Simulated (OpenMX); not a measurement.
The system is TaS2.

```
Ta S
1.0
     1.66881    0.96349    6.32841
    -1.66881    0.96349    6.32841
     0.00000   -1.92698    6.32841
Ta S
1 2
Direct
  0.16675 0.16675 0.16675
  0.41845 0.41845 0.41845
  0.58181 0.58181 0.58181
```

Measurements of this composition are mostly on another form, of space group No. 194.

```yaml
Program: OpenMX 3.8.5
Task: single point
Functional: PBE
Potentials_or_basis: OpenMX 2013 PBE set, Ta7.0-s3p2d2f1, S7.0-s2p2d1f1, grid cutoff 400 Ry
k_mesh: 9 × 9 × 9
Occupations: fermi-dirac, width 0.05 eV
Spin: no spin polarisation
```

On this cell: pressure 3.2 GPa; largest force 0.341 eV/Å; band gap on the k mesh none (metal or under the smearing width).

The same run follows on a disturbed copy (atoms moved at random, drawn with an rms of 0.05 Å):

```
Ta S
1.0
     1.66881    0.96349    6.32841
    -1.66881    0.96349    6.32841
     0.00000   -1.92698    6.32841
Ta S
1 2
Cartesian
  -0.0055 -0.0078 3.1638
  0.0318 0.0245 7.9548
  0.0161 -0.0425 11.0409
```

Problem. What does the disturbed cell give?

Solution. The energy (extrapolated to zero smearing) moves by +6.8 meV/atom; pressure 3.9 GPa; largest force 0.659 eV/Å; band gap on the k mesh none (metal or under the smearing width).

Forces on the atoms (eV/Å):
```
Ta   0.440 -0.021  0.138
S   -0.286 -0.208 -0.556
S   -0.154  0.231  0.420
```

Caveats: the basis of atomic orbitals isn't converged, which shifts pressures, moduli and gaps.

Time and hardware: of two timed runs behind this (PBE single point; inputs of 3 atoms), the shorter took 5.9 min of wall time and the longer 7.1 min, on one thread of Intel Xeon at 2.7 GHz. Launch command: `openmx TaS2.dat -nt 1 > TaS2.std`. The hosts were shared with other jobs, which can slow a run.
